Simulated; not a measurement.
Polymorphs of ZrSb2

Computed with an electronic-structure code, DFT PBE, scalar-relativistic, plane waves, PAW. Settings: cutoff 420 eV, Γ-centred meshes no coarser than 0.19 Å⁻¹ for metals and 0.3 Å⁻¹ for insulators (2π included), Gaussian smearing.

Temperature and zero-point effects are left out. Only the structures computed here compete, so a lower one can exist. The k mesh leaves about 4 meV/atom of noise in metals. Spin–orbit coupling is left out. No run is spin-polarised.

```json
{"#": "1", "started from": "database cell", "space group": "Pnnm (No. 58)", "atoms": "24", "V (Å³/atom)": "24.9", "ΔE (meV/atom)": "0", "gap on mesh (eV)": "0.00"}
{"#": "2", "started from": "sites of a reported Hg2Rh cell", "space group": "P4/mmm (No. 123)", "atoms": "3", "V (Å³/atom)": "28.3", "ΔE (meV/atom)": "352", "gap on mesh (eV)": "0.00"}
```

The lowest structure: Space group Pnnm (No. 58), orthorhombic, a = 10.068 Å, b = 15.091 Å, c = 3.932 Å. Zr on Wyckoff site g (4 atoms of the primitive cell) is coordinated by 8 Sb at 3.01–3.07 Å and 1 Zr at 3.40 Å; Zr on Wyckoff site g (4 atoms of the primitive cell) is coordinated by 8 Sb at 2.96–3.07 Å; Sb on Wyckoff site g (4 atoms of the primitive cell) has 3 Sb at 2.94–3.10 Å and 3 Zr at 3.02–3.07 Å; around Sb on Wyckoff site g (4 atoms of the primitive cell) lie 3 Zr at 3.01–3.04 Å and 2 Sb at 3.14 Å (next Zr at 3.49 Å); Sb on Wyckoff site g (4 atoms of the primitive cell) is coordinated by 4 Zr at 2.99–3.07 Å and 4 Sb at 3.10–3.14 Å. Its energy against the elements is -0.56 eV/atom. Energies over the elements count from the lowest elemental structures computed at the same level, with no empirical corrections.

```
Zr Sb
1.0
    10.06797    0.00000    0.00000
     0.00000   15.09116    0.00000
     0.00000    0.00000    3.93215
Zr Sb
8 16
Direct
  0.66840 0.99332 0.50000
  0.33160 0.00668 0.50000
  0.16840 0.50668 0.00000
  0.83160 0.49332 0.00000
  0.97893 0.74898 0.00000
  0.02107 0.25102 0.00000
  0.47893 0.75102 0.50000
  0.52107 0.24898 0.50000
  0.88286 0.94190 0.00000
  0.11714 0.05810 0.00000
  0.38286 0.55810 0.50000
  0.61714 0.44190 0.50000
  0.66072 0.65701 0.00000
  0.33928 0.34299 0.00000
  0.16072 0.84299 0.50000
  0.83928 0.15701 0.50000
  0.76972 0.80175 0.50000
  0.23028 0.19825 0.50000
  0.26971 0.69825 0.00000
  0.73028 0.30175 0.00000
  0.98837 0.60291 0.50000
  0.01163 0.39709 0.50000
  0.48837 0.89709 0.00000
  0.51163 0.10291 0.00000
```

The second: Space group P4/mmm (No. 123), tetragonal, a = 5.225 Å, c = 3.115 Å. Zr has 8 Sb at 3.04 Å and 2 Zr at 3.11 Å; Sb is coordinated by 4 Zr at 3.04 Å, 2 Sb at 3.11 Å and 4 Sb at 3.69 Å.

Run times: 6 of the runs behind this (inputs of 2 to 24 atoms) took 11 s to 15 min of wall time each (median 39 s), on 1 to 4 threads of Arm Neoverse V2 or Intel Xeon 6975P-C (Granite Rapids), where recorded. Launch command of the longest: `dft run input.yaml --threads 4 --pin off --max-ram 10240MiB --backend cpu --events-out ev --progress --plain --runs-dir out`. Some hosts were shared, so the times are rough. The program was a development build.
